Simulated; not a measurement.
## CaS (Oldhamite) under changes of volume

One of the cells (22.979 Å³/atom); the others are scaled copies at fixed shape and fractional positions:

```
Ca S
1.0
     0.00000    2.84300    2.84300
     2.84300    0.00000    2.84300
     2.84300    2.84300    0.00000
Ca S
1 1
Direct
  0.00000 0.00000 0.00000
  0.50000 0.50000 0.50000
```

| Property | Result |
| --- | --- |
| Program | unnamed code |
| Functional | r2SCAN |
| Potentials or basis | built-in PAW |
| Cutoff | 500 eV (not typed: the program's choice for these potentials) |
| k mesh | 8 × 8 × 8 |
| Occupations | fermi-dirac, width 0.05 eV |
| Spin | no spin polarisation |

```tsv
volume (Å³/atom)	energy over the lowest point (meV/atom)	pressure (GPa)	gap on the mesh (eV)
21.600	?	?	?
22.060	9.54	3.1	2.69
22.519	2.78	1.6	2.74
22.979	0.00	0.3	2.79
23.439	0.83	-0.9	2.83
23.898	4.90	-2.0	2.87
24.358	11.91	-2.9	2.91
```

**Question.** What does the run at 21.600 Å³/atom give?

**Answer.** Energy over the lowest point 20.72 meV/atom; pressure 4.7 GPa; gap on the mesh 2.63 eV.

Worked out: A Birch-Murnaghan fit of order 3 (a polynomial in V^(-2/3)) to the other rows has its minimum at 23.10 Å³/atom with B0 = V·E''(V) = 61 GPa and B' = 4.2. It gives 20.75 meV/atom at 21.600 Å³/atom, against the run's 20.72, and -dE/dV = 4.7 GPa, against 4.7. A straight line through the other rows of the gap, of slope 2.21 eV per unit of ln V, extrapolates to 2.65 eV, against the run's 2.63.

Energies are extrapolated to zero smearing.

Caveats: the PAW data sets come from PBE, with cores solved anew for the run's functional, which leaves a small shift of forces and pressure.

A mesh can miss the band edges.

Cost: 7 timed runs behind this (r2SCAN single point; inputs of 2 atoms) took 1.4 to 1.7 s of wall time each (median 1.5 s), on 2 threads of Arm Neoverse V2. Launch command: `dft run input.yaml --threads 2 --pin off --max-ram 5632MiB --backend cpu --events-out ev --progress --plain --runs-dir out`. The hosts were shared with other jobs. The program was a development build.
